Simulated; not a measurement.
# CuI: stiffness from a series of strains

```
CELL_PARAMETERS angstrom
4.31000 0.00000 0.00000
-2.15500 3.73257 0.00000
0.00000 0.00000 7.09000
ATOMIC_POSITIONS crystal
Cu 0.33333 0.66667 0.00000
Cu 0.66667 0.33333 0.50000
I 0.33333 0.66667 0.38500
I 0.66667 0.33333 0.88500
```

Atom numbers follow the list: Cu1, Cu2, I3, I4.

Conventional cell: a = 4.310 Å, b = 4.310 Å, c = 7.090 Å, α = 90.00°, β = 90.00°, γ = 120.00°. Cu (atom 1) is surrounded by 4 I at 2.62 to 2.73 Å. I (atom 3) has 4 Cu at 2.62 to 2.73 Å as nearest neighbours.

The cell comes from COD entry 9008867, which wasn't checked; take it as a given geometry.

Spin–orbit coupling is left out, though it moves levels of the heavy atoms by tenths of an eV or more.

Method: DFT, PBEsol, all-electron LAPW, scalar-relativistic.

Settings: a Γ-centred 11×11×6 k mesh, Fermi–Dirac smearing of 0.03 eV, basis error target 1 meV/atom, no spin polarisation.

The strain is applied along the Cartesian axes of the cell as listed (the other components stay zero). Fractional coordinates are held (clamped ions).

σ is the change of stress from the unstrained cell, whose pressure is -3.20 GPa (positive in compression); in σ tension is positive, so slopes are stress–strain coefficients at that pressure.

Only quantities that a quadratic follows smoothly over the whole series are listed; rougher ones are left out.

| εxx = εyy | σzz (GPa) | σxx (GPa) |
| --- | --- | --- |
| -0.0300 | -0.78 | -3.45 |
| -0.0200 | -0.49 | -2.13 |
| -0.0100 | -0.23 | -0.98 |
| 0.0000 | 0.00 | 0.00 |
| 0.0100 | 0.21 | 0.84 |
| 0.0300 | 0.57 | 2.15 |

Fit the series and read off the stiffness at zero strain.

Least-squares fits y = p0 + p1 x + p2 x² to the rows give σzz (GPa): p1 = 22.4, p2 = -120; σxx (GPa): p1 = 93, p2 = -720. So C13 + C23 = 22 GPa and C11 + C12 = 93 GPa, for these axes.

One run, at εxx = εyy = 0.0200, is withheld. Predict its row.

The fits give 0.40, 1.57; the run gave 0.40, 1.55.

Cost: 7 timed runs behind this (inputs of 4 atoms) took 1.7 to 5.4 min of wall time each (median 4.6 min), on one thread of Arm Neoverse V2 or Intel Xeon 6975P-C (Granite Rapids). Launch command: `dft run input.yaml --threads 1 --pin off --max-ram 6144MiB --backend cpu --events-out ev --progress --plain --runs-dir out`. The hosts were shared with other jobs. The program was a development build.
